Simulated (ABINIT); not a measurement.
HgS in ABINIT: the effect of functional

HgS:

```
Hg S
1.0
     0.00000    2.92585    2.92585
     2.92585    0.00000    2.92585
     2.92585    2.92585    0.00000
Hg S
1 1
Cartesian
  0.0000 0.0000 0.0000
  4.3888 4.3888 4.3888
```

Measurements of this composition are mostly on another form, of space group No. 152.

Alike in all runs:

| Quantity | Value |
| --- | --- |
| Program | ABINIT 10.8.3 (patched build) |
| Task | band structure |
| Potentials or basis | JTH PAW PBE v2.0 |
| Cutoff | 653 eV |
| k mesh | 8 × 8 × 8 |
| Occupations | fermi-dirac, width 0.05 eV |
| Spin | no spin polarisation |

```tsv
functional	pressure (GPa)
PBE	4.4
LDA	-1.0
PBEsol	1.0
RPBE	6.6
BLYP	?
AM05	1.5
r2SCAN	2.8
SCAN	1.6
revPBE	6.0
PW91	4.4
WC	1.3
```

**Question.** What does the run with functional BLYP give?

**Answer.** Pressure 8.6 GPa.

Caveats: the PAW data sets were made with another functional, which shifts forces and pressure a little (some runs).

Time and hardware: 11 timed runs behind this (inputs of 2 atoms) took 2.9 to 11 min of wall time each (median 3.1 min), on one thread of Intel Xeon Platinum 8375C (Ice Lake). The hosts were shared with other jobs, which can slow a run.
